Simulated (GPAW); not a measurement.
TiPd:

```
Pd Ti
1.0
     3.18000    0.00000    0.00000
     0.00000    3.18000    0.00000
     0.00000    0.00000    3.18000
Pd Ti
1 1
Direct
  0.00000 0.00000 0.00000
  0.50000 0.50000 0.50000
```

| Item | Value |
| --- | --- |
| Program | GPAW 26.7.0 |
| Task | relaxation of cell and atoms |
| Functional | PBEsol |
| Dispersion | D3(BJ) |
| Potentials or basis | PAW data sets generated in the run's folder for this functional |
| Cutoff | 600 eV |
| Basis | pw |
| k mesh | 8 × 8 × 8 |
| Occupations | fermi-dirac, width 0.05 eV |
| Spin | no spin polarisation |

At the start: pressure -12.9 GPa; volume 16.08 Å³/atom.

Task: How do energy, volume and symmetry change on relaxing?

Result: Over 4 steps the energy falls by 51.3 meV/atom and the volume is 14.82 Å³/atom (-7.9 %); space group Pm-3m (No. 221, to 0.05 Å).

The path:
```csv
step,energy change (eV),largest force (eV/Å),pressure (GPa),volume (Å³)
1,0.0000,0.0000,-12.93,32.16
2,-0.0584,0.0000,-9.11,31.28
3,-0.1013,0.0000,1.19,29.44
4,-0.1027,0.0000,-0.08,29.63
```

Final structure:
```cif
data_structure
_symmetry_space_group_name_H-M 'P 1'
_symmetry_Int_Tables_number 1
_cell_length_a 3.0945
_cell_length_b 3.0945
_cell_length_c 3.0945
_cell_angle_alpha 90.000
_cell_angle_beta 90.000
_cell_angle_gamma 90.000
_cell_volume 29.63
loop_
_atom_site_label
_atom_site_type_symbol
_atom_site_fract_x
_atom_site_fract_y
_atom_site_fract_z
_atom_site_occupancy
Pd1 Pd 0.00000 0.00000 0.00000 1
Ti1 Ti 0.50000 0.50000 0.50000 1
```

Caveat: the real-space grid changes only in steps as the cell moves; pairwise dispersion overbinds metals, which lowers pressure and volume.

Cost: the PBEsol+D3(BJ) cell relaxation behind this (2 atoms in its input) needed 2.3 min of wall time on one thread of Arm Neoverse N1. The host was shared with other jobs, which can slow a run.
